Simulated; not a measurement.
Input of a run:

Contents of input.yaml:

```yaml
crystal:
  lattice:
    - [3.54045614, 0.0, 0.0]
    - [0.0, 4.75547185, 0.0]
    - [0.0, 0.0, 8.39404235]
  atoms:
    - { symbol: Br, position: [0.5, 0.5, 0.33404214] }
    - { symbol: Br, position: [0.0, 0.0, 0.66595786] }
    - { symbol: Cr, position: [0.0, 0.5, 0.1212566], spin: 3.0 }
    - { symbol: Cr, position: [0.5, 0.0, 0.8787434], spin: 3.0 }
    - { symbol: S, position: [0.0, 0.0, 0.07049857] }
    - { symbol: S, position: [0.5, 0.5, 0.92950143] }
hamiltonian:
  xc: r2scan
  pseudopotentials: { kind: paw }
magnetization:
  spin_polarized: true
kpoints:
  mp_grid: { grid: [8, 6, 3] }
  band_path:
    path:
      - [[0.0, 0.0, 0.0], [0.5, 0.0, 0.0], [0.5, 0.5, 0.0], [0.0, 0.5, 0.0], [0.0, 0.0, 0.0], [0.0, 0.0, 0.5], [0.5, 0.0, 0.5], [0.5, 0.5, 0.5], [0.0, 0.5, 0.5], [0.0, 0.0, 0.5]]
      - [[0.0, 0.5, 0.0], [0.0, 0.5, 0.5]]
      - [[0.5, 0.0, 0.5], [0.5, 0.0, 0.0]]
      - [[0.5, 0.5, 0.0], [0.5, 0.5, 0.5]]
    npoints: 14
scf:
  occupations: { method: fermi_dirac, width: 0.05 }
  n_extra_bands: 15
output:
  forces: true
  stress: true
  eigenvalues: true
  fatbands: true
  write_density: true
  write_potential: true
  elf: true
  volumetric_format: npy
```

Potentials or basis: built-in PAW.

Launch:

```console
$ dft run input.yaml --threads 2 --pin off --max-ram 5632MiB --backend cpu --events-out ev --progress --plain --runs-dir out
```

What does it give for the site moments?

Br -0.00; Cr +2.79; S -0.12 μB.

What does it give for the band gap on the k mesh?

1.01 eV, indirect (least direct gap 1.02 eV).

What does it give for the largest force?

0.007 eV/Å.

Forces in eV/Å, atoms in the order of the input:
```
Br   0.000  0.000 -0.007
Br   0.000  0.000  0.007
Cr   0.000  0.000  0.003
Cr   0.000  0.000 -0.003
S    0.000  0.000  0.002
S    0.000  0.000 -0.002
```

Caveat: the magnetic or orbital state may not be the lowest; only a ferromagnetic start was run, and an antiferromagnetic order may lie lower in energy; the PAW data sets come from PBE, with cores solved anew for the run's functional, which leaves a small shift of forces and pressure.

**The experiment to reproduce.**

From “Large Exciton Binding Energy in the Bulk van der Waals Magnet CrSBr”, 2024, arxiv:2403.13897, for a bulk crystal of CrSBr: band gap 1.5 ± 0.2 eV.

Against the measured gap of CrSBr, 1.5 eV (quoted in “Large Exciton Binding Energy in the Bulk van der Waals Magnet CrSBr”, 2024, arxiv:2403.13897), the calculated 0.99 eV is off by -0.51 eV. Spin-orbit coupling on Br is left out. The value is that of r2SCAN, without temperature or zero-point motion. The run's magnetic order (collinear spin, ferromagnetic start) needn't be the measured crystal's. The cell is a database's relaxed one, not the measured one, which moves gaps too.
